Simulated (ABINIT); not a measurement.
The system is WSeS, a slab with vacuum.

```
W Se S
1.0
     3.24783    0.00000    0.00000
    -1.62392    2.81270    0.00000
     0.00000    0.00000   22.77338
W Se S
2 2 2
Direct
  0.33333 0.66667 0.45132
  0.00000 0.00000 0.15055
  0.00000 0.00000 0.37720
  0.00000 0.00000 0.52538
  0.33333 0.66667 0.21810
  0.33333 0.66667 0.08305
```

| Item | Value |
| --- | --- |
| Program | ABINIT 10.8.3 (patched build) |
| Task | single point |
| Functional | PBEsol |
| Potentials or basis | JTH PAW PBE v2.0 |
| Cutoff | 544 eV |
| k mesh | 9 × 9 × 2 |
| Occupations | fermi-dirac, width 0.05 eV |
| Spin | no spin polarisation |

On this cell: largest force 0.095 eV/Å; band gap on the k mesh 0.78 eV, direct.

The same run follows on a disturbed copy (atoms moved at random, drawn with an rms of 0.05 Å):

```
W Se S
1.0
     3.24783    0.00000    0.00000
    -1.62392    2.81270    0.00000
     0.00000    0.00000   22.77338
W Se S
2 2 2
Direct
  0.33469 0.66485 0.45055
  0.00620 0.99962 0.15383
  0.98331 0.98167 0.37902
  0.99294 0.00144 0.52426
  0.34214 0.69113 0.21603
  0.32038 0.65167 0.08342
```

Q: What changes?

A: The energy moves by +42.5 meV/atom; largest force 3.187 eV/Å; band gap on the k mesh 0.61 eV, indirect (least direct gap 0.63 eV).

Forces in eV/Å, atoms in the order of the input:
```
W   -0.676 -0.408  0.833
W   -0.767  0.505 -3.052
Se   0.370  0.473 -1.058
Se   0.312 -0.064  0.201
S    0.457 -0.837  2.219
S    0.304  0.332  0.856
```

Caveats: the PAW data sets were made with another functional, which shifts forces and pressure a little; spin-orbit coupling is left out, which moves the levels of the heavy elements; the atomic spheres overlap (some runs).

A k mesh can miss the band edges.

Of two timed runs behind this (PBEsol single point; inputs of 6 atoms), the shorter took 5 min of wall time and the longer 14 min, on 4 MPI ranks of Arm Neoverse V2. Launch command: `mpirun --bind-to none -np 4 abinit run.abi > log 2>&1`. The hosts were shared, so the times are rough.
